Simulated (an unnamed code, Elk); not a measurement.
# Code against code: Ca (P6_3/mmc)

```xyz
2
Lattice="3.9800 0.0000 0.0000 -1.9900 3.4468 0.0000 0.0000 0.0000 6.5200" Properties=species:S:1:pos:R:3 pbc="T T T"
Ca    0.0000    2.2979    1.6300
Ca    1.9900    1.1489    4.8900
```

Cell and positions are as listed in the database, not relaxed. Both programs use PBEsol, scalar-relativistic bands, a 8×8×4 mesh for the density and a 16×16×8 mesh for the levels. Elk 11.2.3 with local patches: APW+lo, RKmax 7.5, extra and conduction local orbitals on the fine mesh. The unnamed code: LAPW with a basis error target of 1 meV/atom.

Q: How do the interband spectra along x compare, as means of ε₂ over windows of 3 eV (independent particles; Gaussian lines of σ = 0.15 eV in the unnamed code, Lorentzian lines of half width 0.19 eV in Elk)?

A: 

| window (eV) | Elk | unnamed code | unnamed code/Elk |
| --- | --- | --- | --- |
| 3 to 6 | 2.18 | 2.17 | 1.00 |
| 6 to 9 | 0.39 | 0.31 | 0.80 |
| 9 to 12 | 0.09 | 0.06 | – |
| 12 to 15 | 0.03 | 0.02 | – |
| 15 to 18 | 0.02 | 0.01 | – |

Lorentzian tails move some weight between windows, most of all next to a gap or a strong peak.

Known limits: the listed cell is idealised, measured hot or off later refinements; these sums move with the mesh, by several per cent and more for small sheets; Fermi surface not resolved by the mesh.

Wall time of the runs with 2 atoms in the input: PBEsol band structure in the unnamed code, 57 s on one thread of Arm Neoverse V1. The hosts were shared, and the unnamed code was a development build.
